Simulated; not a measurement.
**Band structure of NaScSe$_{2}$**

```
Na Sc Se
1.0
     1.95955    1.13135    6.90267
    -1.95955    1.13135    6.90267
     0.00000   -2.26269    6.90267
Na Sc Se
1 1 2
Direct
  0.00000 0.00000 0.00000
  0.50000 0.50000 0.50000
  0.23958 0.23958 0.23958
  0.76042 0.76042 0.76042
```

Atoms are numbered in the order listed.

The conventional cell has a = 3.919 Å, b = 3.919 Å, c = 20.708 Å, α = 90.00°, β = 90.00°, γ = 120.00°. Around Na (atom 1) lie 6 Se at 2.98 Å. Sc (atom 2) is surrounded by 6 Se at 2.72 Å. Se (atom 3) is surrounded by 3 Sc at 2.72 Å and 3 Na at 2.98 Å.

The cell is COD entry 7062019, as deposited and not checked against the literature; nothing was relaxed.

Theory: DFT, PBEsol, all-electron LAPW, scalar-relativistic.

Settings: a Γ-centred 7×7×7 k mesh, Fermi–Dirac smearing of 0.02 eV, basis error target 1 meV/atom, no spin polarisation.

Points in fractions of the reciprocal vectors of this cell: Γ (0, 0, 0), T (0.5, 0.5, 0.5), H2 (0.815, 0.185, 0.5), H0 (0.5, -0.185, 0.185), L (0.5, 0, 0), S0 (0.342, -0.342, 0), S2 (0.658, 0, 0.342), F (0.5, 0, 0.5). The path runs Γ–T–H2–H0–L–Γ–S0–S2–F. Energies are in eV from the top of the valence band; (×n) counts levels within 4 meV of each other, which need not be degenerate by symmetry.

Question: Is there a gap, and where are the band edges?

Answer: 1.21 eV, indirect from Γ to F (0.5, 0, 0.5).

Question: List the levels between -5 and 3.5 eV at the symmetry points.

Answer: 
Γ: -4.10, -1.75 (×2), -0.45, 0.00 (×2), 1.90 (×2), 2.11, 3.31
T: -3.25, -2.06, -1.71 (×2), -0.10 (×2), 1.91 (×2), 2.27
H2: -3.36, -3.28, -2.91, -2.22, -1.72, -1.59, 2.19, 2.57, 2.73
H0: -3.36, -3.28, -2.91, -2.22, -1.72, -1.59, 2.19, 2.57, 2.73
L: -3.91, -3.20, -2.25, -1.81, -1.74, -1.18, 1.49, 2.75, 2.87
S0: -3.37, -3.10, -3.08, -2.20, -1.74, -1.62, 2.20, 2.62, 2.69
S2: -3.37, -3.10, -3.08, -2.20, -1.74, -1.62, 2.20, 2.62, 2.69
F: -4.15, -3.37, -1.69, -1.66, -1.50, -1.28, 1.21, 2.75, 2.88

Kohn–Sham gaps of semilocal functionals usually fall short of measured ones.

Timing: the run behind this (4 atoms in its input) took 32 s (wall time) on one thread of Intel Xeon 6975P-C (Granite Rapids), with a peak memory of 0.55 GiB. Command: `dft run input.yaml --threads 1 --pin off --max-ram 4096MiB --backend cpu --events-out ev --progress --plain --runs-dir out`. The host was shared, and the program was a development build.
